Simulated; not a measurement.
# BiO (R3m): a series of runs

One crystal, BiO, is run at these levels: PBEsol; tasks: phonons, elastic constants.

All numbers are computed with an electronic-structure code; they aren't measurements. Logs are shortened: lines on timing, memory, paths and dates and some standing lists are left out, and cuts for length are marked.

### Step 1. The crystal as given

The structure is trigonal, space group R3m (No. 160). Conventional cell: a = 4.000 Å, b = 4.000 Å, c = 9.367 Å, α = 90.00°, β = 90.00°, γ = 120.00°. Bi (site symmetry 3m) has 4 O at 2.41 to 2.44 Å as nearest neighbours. O (site symmetry 3m) has 4 Bi at 2.41 to 2.44 Å as nearest neighbours.

The cell comes from a database or a generator and needn't be the stable form of this composition.

### Step 2. Phonons, PBEsol

Contents of input.yaml:

```yaml
crystal:
  lattice:
    - [1.9998985427, 1.154641962, 3.1223286876]
    - [-1.9998985427, 1.154641962, 3.1223286876]
    - [0.0, -2.309283924, 3.1223286876]
  atoms:
    - { symbol: Bi, position: [0.007272, 0.007272, 0.007272] }
    - { symbol: O, position: [0.267728, 0.267728, 0.267728] }
hamiltonian:
  xc: pbesol
  pseudopotentials: { kind: paw }
kpoints:
  mp_grid: { grid: [6, 6, 6] }
scf:
  occupations: { method: fermi_dirac, width: 0.05 }
phonons:
  method: dfpt
```

Potentials or basis: built-in PAW.

Run with:

```
dft run input.yaml --threads 2 --pin off --max-ram 5632MiB --backend cpu --events-out ev --progress --plain --runs-dir out
```

Standard output:

```text
Warning: RAYON_NUM_THREADS=2 ignored (pool sized by the plan → 2); use --threads N
Engine: dft, x86_64-unknown-linux-gnu
Pseudopotentials: kind: paw
Pseudopotential: Bi, paw, valence charge 15, recommended cutoff 420 eV (normal), Bi.paw
Pseudopotential: O, paw, valence charge 6, recommended cutoff 420 eV (normal), O.paw
Functional definition: PBEsol
  exchange = pbesol_x
  correlation = pbesol_c
Crystal: 2 atoms, lattice volume = 43.260 Å³
Basis set: ecut = 420 eV, 857 PW (Γ), exchange–correlation on 54×54×54 points (8 copies of the dense FFT grid, shifted against one another)
Bands: 15, of which v1, the nominal top of the filled ones, is band 11 counted from 1 (10 counted from 0)
Symmetry: 6 space group operations
k-points: 68 of 216 (irreducible under 2 space group operations, time reversal used)
Non-local potential: Bi, projectors of the file, l = 0: 2, l = 1: 2, l = 2: 2, l = 3: 2
Non-local potential: O, projectors of the file, l = 0: 2, l = 1: 2, l = 2: 1
PAW form: soft (Blöchl's): semilocal exchange-correlation on the pseudo side does not see the compensation charge
PAW frozen core: Bi, regenerated for the run's functional, and the local potential with it (the file was generated under x = pbe(κ = 0.804, μ = 0.2195149727645171), c = pbe(β = 0.06672455060314922))
PAW frozen core: O, regenerated for the run's functional, and the local potential with it (the file was generated under x = pbe(κ = 0.804, μ = 0.2195149727645171), c = pbe(β = 0.06672455060314922))
PAW one-centre angular grid: Bi, 590 points (default); XC on 64 Gauss nodes
PAW one-centre angular grid: O, 110 points (default); XC on 64 Gauss nodes
Initial density: superposition of atomic densities (neutral atoms: chi_scale 0, normalization atom), corrected by the library's trained network
Initial wavefunctions: pseudopotential atomic-orbital guess
Functional: x = pbesol(κ = 0.804, μ = 0.12345679012345678), c = pbesol(β = 0.046)
SCF iter   1: F=—  HF=-12801.400114 eV  |F-HF|=—  |Δ(HF+E_count)|=         —  Δρ=2.35e-2  dr2=2.61e-1  ethr=1.77e-3  ⟨swp⟩=5.9  Hψ=5369  notcnv=0
preconditioner: auto → LDOS  [metal: Δε(μ)=0.075 eV  Ē_g=20.003 eV  σ=0.050 eV  W_gap=0.36  n_scr=14 (ndim 8)  ℏωp=25.9 eV  f_vac=0.027  D(μ)=0.99/eV (n_scr^D=8)  β→1.0]
SCF iter   2: F=—  HF=-12801.353728 eV  |F-HF|=—  |Δ(HF+E_count)|=   4.64e-2  Δρ=5.80e-3  dr2=8.02e-3  ethr=1.24e-3  ⟨swp⟩=2.1  Hψ=1921  notcnv=0  defer=1
SCF iter   3: F=—  HF=-12801.351979 eV  |F-HF|=—  |Δ(HF+E_count)|=   1.75e-3  Δρ=1.58e-3  dr2=1.16e-3  ethr=3.82e-5  ⟨swp⟩=2.0  Hψ=1678  notcnv=0  defer=1
SCF iter   4: F=—  HF=-12801.351828 eV  |F-HF|=—  |Δ(HF+E_count)|=   1.51e-4  Δρ=5.99e-4  dr2=1.87e-4  ethr=5.54e-6  ⟨swp⟩=2.4  Hψ=1534  notcnv=0  defer=1
SCF iter   5: F=—  HF=-12801.351776 eV  |F-HF|=—  |Δ(HF+E_count)|=   5.21e-5  Δρ=1.10e-4  dr2=7.50e-6  ethr=8.92e-7  ⟨swp⟩=2.2  Hψ=1529  notcnv=0  defer=1
SCF iter   6: F=—  HF=-12801.351761 eV  |F-HF|=—  |Δ(HF+E_count)|=   1.55e-5  Δρ=1.84e-5  dr2=1.77e-7  ethr=3.57e-8  ⟨swp⟩=2.2  Hψ=1304  notcnv=0  defer=1
SCF iter   7: F=—  HF=-12801.351777 eV  |F-HF|=—  |Δ(HF+E_count)|=   1.63e-5  Δρ=5.55e-6  dr2=1.03e-8  ethr=8.42e-10  ⟨swp⟩=2.5  Hψ=1409  notcnv=0  defer=1
SCF iter   8: F=—  HF=-12801.351777 eV  |F-HF|=—  |Δ(HF+E_count)|=   1.58e-9  Δρ=1.35e-6  dr2=8.00e-10  ethr=4.92e-11  ⟨swp⟩=2.0  Hψ=1341  notcnv=0  defer=1
SCF iter   9: F=—  HF=-12801.351777 eV  |F-HF|=—  |Δ(HF+E_count)|=  1.69e-10  Δρ=2.49e-7  dr2=2.13e-11  ethr=3.81e-12  ⟨swp⟩=3.0  Hψ=1843  notcnv=0  defer=1
SCF iter  10: F=-12801.351777 eV  HF=-12801.351777 eV  |F-HF|=1.82e-12  |Δ(HF+E_count)|=  1.27e-11  Δρ=8.72e-8  dr2=2.73e-12  ethr=1.00e-12  ⟨swp⟩=6.1  Hψ=4527  notcnv=0
SCF 1 converged in 10 iterations: F = -12801.351777 eV  dr2 = 2.73e-12
DFPT response loops at Γ: preconditioner auto → Kerker (q_TF=auto, 2.419 Å⁻¹) (partly filled bands, converged f_vac=0.021); β = 1.00, the filter's whole step (`scf.mixing.beta` (0.50) is not read by the response loops under this deck's `scf.mixing.preconditioner`; to damp them name `kerker` or `kerker_dos`, under which they read `scf.mixing.beta`, and type it under 1.00, their step now; both keys bind the ground state too); Broyden in place of MSR1
SCF converged after 10 iterations
Free energy (F): -12801.351777 eV
Harris-Foulkes:  -12801.351777 eV  (|F-HF|=1.82e-12)
Internal energy: -12801.341716 eV  (E = F + TS)
E sigma→0 (E₀):  -12801.346746 eV
Entropy (-TS):   -0.010061 eV (-5.031 meV/atom)
Fermi energy:    9.787441 eV
--- Per-component energies (eV) ---
  E_band       = -120.686113
  E_kinetic    = 473.084795
  E_local      = -1893.242794  (includes V_loc(G=0)·N_el)
  E_nonlocal   = 612.560006
  E_hartree    = 622.827477
  E_xc         = -222.882884
  E_vxc        = -237.077820  (∫ρ·V_xc dr)
  E_paw        = -10660.431389  (= ΣΔE_a)
  E_vpaw       = -321.666971  (= ΣTr[D̂ρ^β])
  E_aug_tail   = 0.001771  (compensation charges beyond the density's cutoff)
  E_ewald      = -1733.383738
  E_core_change = 0.125040  (= ΣΔE_core)
  E_smearing   = -0.010061  (= −TS)
  E_closure    = -0.000000  (closes the sum)
  Σ components = -12801.351777   (vs F -12801.351777, Δ=0.00e0)
--- Band table (eV; the first three rows and the last of 68) ---
  k-point 0: bands = ["-13.9686", "-13.9686", "-13.9518", "-13.9254", "-13.9254", "-9.7855", "-0.5217", "5.4221", "5.4221", "5.6781", "11.8808", "11.8808", "12.1877", "15.0758", "19.6764"]
  k-point 1: bands = ["-13.9842", "-13.9623", "-13.9466", "-13.9248", "-13.9229", "-9.6261", "-0.7925", "5.2788", "5.4432", "5.5480", "10.6913", "12.1114", "12.2353", "16.6090", "18.9864"]
  k-point 2: bands = ["-14.0175", "-13.9572", "-13.9453", "-13.9162", "-13.9061", "-9.2750", "-1.3724", "5.0184", "5.2629", "5.3253", "9.9895", "12.2927", "12.4760", "16.5570", "18.6395"]
  k-point 67: bands = ["-14.0392", "-13.9567", "-13.9567", "-13.8973", "-13.8973", "-9.0368", "-1.2919", "4.6332", "4.8908", "4.8908", "10.2030", "12.0766", "12.0766", "16.0581", "19.3993"]
--- Phonons (Γ-DFPT): 4 representative perturbations + reference, on 68 of 216 k-points (Σ response iterations 13) ---
  k mesh reduced under 2 symmetry operations, with k and −k counted as one. Each operation leaves every solved perturbation unchanged. A smaller set is not used because it would not reduce the number of displacements times k-points to solve
  ASR residual: 1.227e-4 → 0.000e0 eV/Å²; symmetrization residual: 6.056e-6 eV/Å²
  ASR residual per site (eV/Å²): 1.23e-4 3.49e-5
  Γ frequencies (cm⁻¹): 0.00 0.00 0.00 158.53 159.89 159.89
  non-analytic LO–TO correction: not included (Born effective charges unavailable; polar crystals: no LO–TO splitting at Γ)
```

Run time: 15 s. Hardware: 2 threads of Intel Xeon Platinum 8259CL at 2.50GHz (Skylake/Cascade Lake), shared host; peak memory 0.51 GiB.

What came out:

* Free energy: -12801.3518 eV
* Band gap on the k mesh: none (metal or under the smearing width)
* Highest phonon frequency at Γ: 160 cm⁻¹

Levels at points of the mesh, in eV from the Fermi level:
| k point | band 7 | band 8 | band 9 | band 10 | band 11 | band 12 | band 13 | band 14 |
| --- | --- | --- | --- | --- | --- | --- | --- | --- |
| (0.00, 0.00, 0.00) | -10.31 | -4.37 | -4.37 | -4.11 | 2.09 | 2.09 | 2.40 | 5.29 |
| (0.00, 0.00, -0.50) | -11.47 | -4.89 | -4.68 | -4.58 | 0.20 | 2.50 | 2.82 | 6.57 |
| (0.00, -0.50, 0.00) | -11.47 | -4.89 | -4.68 | -4.58 | 0.20 | 2.50 | 2.82 | 6.57 |
| (0.00, -0.50, -0.50) | -11.52 | -5.75 | -5.47 | -2.74 | -1.97 | 3.19 | 3.19 | 4.47 |
| (-0.50, -0.50, 0.00) | -11.52 | -5.75 | -5.47 | -2.74 | -1.97 | 3.19 | 3.19 | 4.47 |
| (-0.50, -0.50, -0.50) | -11.08 | -5.15 | -4.90 | -4.90 | 0.42 | 2.29 | 2.29 | 6.27 |

Phonon frequencies in cm⁻¹ (negative: imaginary):
```tsv
q point	frequencies
(0.000, 0.000, 0.000)	0 0 0 159 160 160
```

Caveat: spin-orbit coupling is left out, which moves the levels of the heavy elements; an odd number of electrons without spin polarisation forces a metal; a magnetic or distorted state may lie lower; the PAW data sets come from PBE, with cores solved anew for the run's functional, which leaves a small shift of forces and pressure.

### Step 3. Elastic constants, PBEsol

input.yaml: that of step 2 with these lines changed.

```diff
@@ -15,3 +15,7 @@
   occupations: { method: fermi_dirac, width: 0.05 }
-phonons:
-  method: dfpt
+output:
+  forces: true
+  stress: true
+elastic:
+  mode: clamped_ion
+  stencil: two_point
```

Potentials or basis: built-in PAW.

Run with:

```
dft run input.yaml --threads 2 --pin off --max-ram 5632MiB --backend cpu --events-out ev --progress --plain --runs-dir out
```

It took 17 s on 2 threads of Intel Xeon Platinum 8259CL at 2.50GHz (Skylake/Cascade Lake), shared host; peak memory 0.44 GiB.

Results (log left out):

```yaml
Free_energy: -12801.3518 eV
Pressure: -2.8 GPa
Largest_force: 0.070 eV/Å
Band_gap_on_the_k_mesh: none (metal or under the smearing width)
Voigt_bulk_modulus: 75 GPa
```

Forces in eV/Å, atoms in the order of the input:
```
Bi   0.000  0.000  0.070
O    0.000  0.000 -0.070
```

Levels at points of the mesh, in eV from the Fermi level:
```tsv
k point	band 7	band 8	band 9	band 10	band 11	band 12	band 13	band 14
(0.00, 0.00, 0.00)	-10.31	-4.37	-4.37	-4.11	2.09	2.09	2.40	5.29
(0.00, 0.00, -0.50)	-11.47	-4.89	-4.68	-4.58	0.20	2.50	2.82	6.57
(0.00, -0.50, -0.50)	-11.52	-5.75	-5.47	-2.74	-1.97	3.19	3.19	4.47
(-0.50, -0.50, -0.50)	-11.08	-5.15	-4.90	-4.90	0.42	2.29	2.29	6.27
```

Elastic tensor in Voigt notation (GPa, ions clamped, in the Cartesian axes of the cell as first typed):
```
89 76 66  3  0  0
76 89 66 -3  0  0
66 66 78  0  0  0
 3 -3  0 11  0  0
 0  0  0  0 11  3
 0  0  0  0  3  6
```

Caveat: elastic constants of metals need much finer meshes, so these are rough; the pressure holds a Pulay correction of +0.3 GPa for the finite cutoff; spin-orbit coupling is left out, which moves the levels of the heavy elements; an odd number of electrons without spin polarisation forces a metal; a magnetic or distorted state may lie lower; the PAW data sets come from PBE, with cores solved anew for the run's functional, which leaves a small shift of forces and pressure.
